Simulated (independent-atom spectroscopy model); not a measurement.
**Electron backscattering and penetration of Ba₂ZnAs₂**

Material: Ba₂ZnAs₂, density 5.399 g/cm³ (from a cell in the Crystallography Open Database). Monte Carlo simulation with 6000 electron tracks, free-atom Dirac elastic cross sections and the Joy-Luo stopping power; no straggling, secondaries or channelling.

Beam tilt 45° from the normal.

```tsv
beam (keV)	backscatter coefficient	mean exit energy / beam energy	depth holding 99 % of tracks (nm)	median deposition depth (nm)	radius holding 90 % of exits (nm)
3	0.45	0.74	89	23	47
7	0.47	0.75	310	86	180
25	0.47	0.77	2500	680	1400
```

Run: 1.3 s of CPU time on 1 thread of Intel(R) Xeon(R) Processor @ 2.60GHz (shared host), peak memory 0.87 GiB.
